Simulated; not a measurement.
## Polymorphs and borrowed structures of Ba2NF

Ba2NF was placed in 7 structures, taken from a database of computed structures, borrowed from other compounds or built from prototypes, and relaxed with PBEsol and then r2SCAN+rVV10 in a plane-wave code, symmetry kept. Energies are static, from a final single point; gaps are the least over its mesh and special points. Computed values for non-magnetic cells; some structures come from databases, others from prototypes and may be hypothetical.

```json
{"start": "Na2CuP type (No. 63)", "ends in": "Cmcm", "volume (Å³/atom)": "24.65", "energy, r2SCAN+rVV10 (meV/atom)": "214", "gap, r2SCAN+rVV10 (eV)": "0.90", "shaken (PBEsol)": "falls 88 meV"}
{"start": "In2AsP type (No. 115)", "ends in": "P-4m2", "volume (Å³/atom)": "27.31", "energy, r2SCAN+rVV10 (meV/atom)": "143", "gap, r2SCAN+rVV10 (eV)": "0.06", "shaken (PBEsol)": "falls 99 meV"}
{"start": "database cell R-3m (4 atoms)", "ends in": "R-3m", "volume (Å³/atom)": "22.49", "energy, r2SCAN+rVV10 (meV/atom)": "0", "gap, r2SCAN+rVV10 (eV)": "1.10", "shaken (PBEsol)": "returns (16 atoms)"}
{"start": "Li2IBr type (No. 156)", "ends in": "P3m1", "volume (Å³/atom)": "26.57", "energy, r2SCAN+rVV10 (meV/atom)": "174", "gap, r2SCAN+rVV10 (eV)": "0.21", "shaken (PBEsol)": "returns (16 atoms)"}
{"start": "K2SbAu type (No. 63)", "ends in": "Cmcm", "volume (Å³/atom)": "23.34", "energy, r2SCAN+rVV10 (meV/atom)": "299", "gap, r2SCAN+rVV10 (eV)": "1.85", "shaken (PBEsol)": "falls 264 meV"}
{"start": "database cell I4_1/amd (8 atoms)", "ends in": "I4_1/amd", "volume (Å³/atom)": "22.71", "energy, r2SCAN+rVV10 (meV/atom)": "43", "gap, r2SCAN+rVV10 (eV)": "0.43", "shaken (PBEsol)": "falls 6 meV"}
{"start": "Ca2IN type (No. 194)", "ends in": "P6_3/mmc", "volume (Å³/atom)": "22.14", "energy, r2SCAN+rVV10 (meV/atom)": "93", "gap, r2SCAN+rVV10 (eV)": "1.43", "shaken (PBEsol)": "falls 81 meV"}
```
Energies count from the lowest cell; the last column tells what a randomly displaced small cell does when relaxed without symmetry, which tests only the distortions that fit it.

Of the symmetric cells the lowest is the one started from database cell R-3m (4 atoms), which ends in R-3m (No. 166), 43 meV an atom below the next (database cell I4_1/amd (8 atoms)). With PBEsol some shaken cells land within 15 meV an atom of the lowest symmetric one. Other structures, not tried here, could lie lower.

The falls are PBEsol's, in meV an atom on the shaken cell's own mesh; a cell that falls isn't a minimum, and its place in the table may change once it distorts.

The cells in order of energy (the first three):
- database cell R-3m (4 atoms): R-3m, 22.49 Å³ an atom. Ba is surrounded by 3 N at 2.74 Å and 3 F at 2.91 Å; N is surrounded by 6 Ba at 2.74 Å; F is surrounded by 6 Ba at 2.91 Å.
- database cell I4_1/amd (8 atoms): I4_1/amd, 22.71 Å³ an atom. Around Ba lie 3 N at 2.64–2.83 Å and 3 F at 2.83–3.05 Å; around N lie 6 Ba at 2.64–2.83 Å; around F lie 6 Ba at 2.83–3.05 Å.
- Ca2IN type (No. 194): P6_3/mmc, 22.14 Å³ an atom. Around Ba lie 3 N at 2.72 Å and 3 F at 2.91 Å; around N lie 6 Ba at 2.72 Å; around F lie 6 Ba at 2.91 Å.

The lowest symmetric cell:
```
CELL_PARAMETERS angstrom
1.98842 1.14801 6.56947
-1.98842 1.14801 6.56947
0.00000 -2.29603 6.56947
ATOMIC_POSITIONS crystal
Ba 0.75711 0.75711 0.75711
Ba 0.24289 0.24289 0.24289
N 0.50000 0.50000 0.50000
F 0.00000 0.00000 0.00000
```

Spin-orbit coupling is left out.

Gaps or overlaps of about a tenth of an eV are at the limit of these meshes: between the points read a gap can be smaller or closed.

Wall times: r2SCAN+rVV10 single point (7 runs, 4 to 8 atoms), 12 to 32 s each on 2 threads; r2SCAN+rVV10 relaxation (7 runs, 4 to 8 atoms), 46 s to 2.6 min each on 2 threads; PBEsol relaxation (14 runs, 4 to 16 atoms), 14 s to 6.3 min each on 2 threads, plus one NVIDIA H100 GPU for 7 of the runs. They ran on 2 threads of AMD EPYC 7R13 (Zen 3), plus one NVIDIA H100 GPU for 7 of the runs. The times give a sense of scale, and aren't a controlled comparison. The hosts were shared, so the times are rough. The program was a development build.
